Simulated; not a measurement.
The system is LuAs.

```
CELL_PARAMETERS angstrom
0.00000 2.83819 2.83819
2.83819 0.00000 2.83819
2.83819 2.83819 0.00000
ATOMIC_POSITIONS crystal
Lu 0.50000 0.50000 0.50000
As 0.00000 0.00000 0.00000
```

The cell is a database's computed one.

```yaml
Program: an electronic-structure code
Task: single point
Functional: PBE
Potentials_or_basis: all-electron LAPW, scalar-relativistic
Cutoff: 244 eV (chosen from the basis error)
Basis_error_allowed: 0.001 eV/atom
k_mesh: 8 × 8 × 8
Occupations: fermi-dirac, width 0.05 eV
Spin: no spin polarisation
```

On this cell: pressure 0.9 GPa; largest force zero by symmetry; band gap on the k mesh none (metal or under the smearing width).

The same run follows on a disturbed copy (atoms moved at random, drawn with an rms of 0.05 Å):

```
Lu As
1.0
     0.00000    2.83819    2.83819
     2.83819    0.00000    2.83819
     2.83819    2.83819    0.00000
Lu As
1 1
Direct
  0.49746 0.49881 0.50114
  0.00801 0.97832 0.99404
```

Task: What does the disturbed cell give?

Result: The energy (extrapolated to zero smearing) moves by +9.8 meV/atom; pressure 1.1 GPa; largest force 0.464 eV/Å; band gap on the k mesh none (metal or under the smearing width).

Forces on the atoms (eV/Å):
```
Lu  -0.435  0.053 -0.153
As   0.435 -0.053  0.153
```

Stress tensor (GPa, compression positive):
```
 1.55  0.03 -0.09
 0.03  0.85  0.01
-0.09  0.01  0.94
```

The runs don't all hold the same shells in valence.

Of two timed runs behind this (PBE single point; inputs of 2 atoms), the shorter took 7.6 s of wall time and the longer 96 s, on one thread of Intel Xeon 6975P-C (Granite Rapids). Launch command: `dft run input.yaml --threads 1 --pin off --max-ram 3072MiB --backend cpu --events-out ev --progress --plain --runs-dir out`. The hosts were shared, so the times are rough. The program was a development build.
